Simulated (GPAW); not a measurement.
Sn: relaxation of cell and atoms with PBE

The system is Sn.

```
Sn
1.0
    -1.89465    1.89465    1.89465
     1.89465   -1.89465    1.89465
     1.89465    1.89465   -1.89465
Sn
1
Direct
  0.00000 0.00000 0.00000
```

This isn't the form of Sn at room conditions, which is tetragonal (white tin).

```yaml
Program: GPAW 26.7.0
Task: relaxation of cell and atoms
Functional: PBE
Potentials_or_basis: GPAW PAW data sets (gpaw-data 1.2.1)
Cutoff: 600 eV
Basis: pw
k_mesh: 10 × 10 × 10
Occupations: fermi-dirac, width 0.05 eV
Spin: no spin polarisation
Maxiter: 150
Optimizer: BFGS
Fmax: 0.02 eV/Å
Max_steps: 60
Convergence: density=1e-05 forces=0.0001
```

```yaml
Relaxed_volume: 27.44 Å³/atom
Relaxed_cell: a = 3.291 Å, b = 3.291 Å, c = 3.291 Å, α = 109.47°, β = 109.47°, γ = 109.47°
Space_group_after_relaxing_to_0.05_Å: Im-3m (No. 229)
Energy_gained_by_relaxing: 0.2 meV/atom
Ionic_steps: 3
Pressure_after_relaxing: 0.0 GPa
Band_gap_on_the_k_mesh: none (metal or under the smearing width)
```

Step by step:
| step | energy change (eV) | largest force (eV/Å) | pressure (GPa) | volume (Å³) |
| --- | --- | --- | --- | --- |
| 1 | 0.0000 | 0.0000 | 0.38 | 27.20 |
| 2 | -0.0001 | 0.0000 | 0.26 | 27.28 |
| 3 | -0.0002 | 0.0000 | 0.00 | 27.44 |

Final structure:
```
CELL_PARAMETERS angstrom
-1.90004 1.90004 1.90004
1.90004 -1.90004 1.90004
1.90004 1.90004 -1.90004
ATOMIC_POSITIONS crystal
Sn 0.00000 0.00000 0.00000
```

Levels at points of the mesh, in eV from the Fermi level:
| k point | band 4 | band 5 | band 6 | band 7 | band 8 | band 9 | band 10 |
| --- | --- | --- | --- | --- | --- | --- | --- |
| (0.00, 0.00, 0.00) | -21.38 | -21.38 | -10.97 | 7.90 | 7.90 | 7.90 | 12.23 |
| (0.50, 0.50, 0.00) | -21.39 | -21.30 | -6.35 | -4.35 | 3.60 | 5.44 | 7.93 |
| (0.50, 0.50, 0.50) | -21.32 | -21.32 | -2.46 | -0.44 | -0.44 | -0.44 | 3.87 |

It took 20 s on 1 thread of Arm Neoverse V2, on a shared host, peak memory 0.16 GiB.

Caveat: the real-space grid changes only in steps as the cell moves.
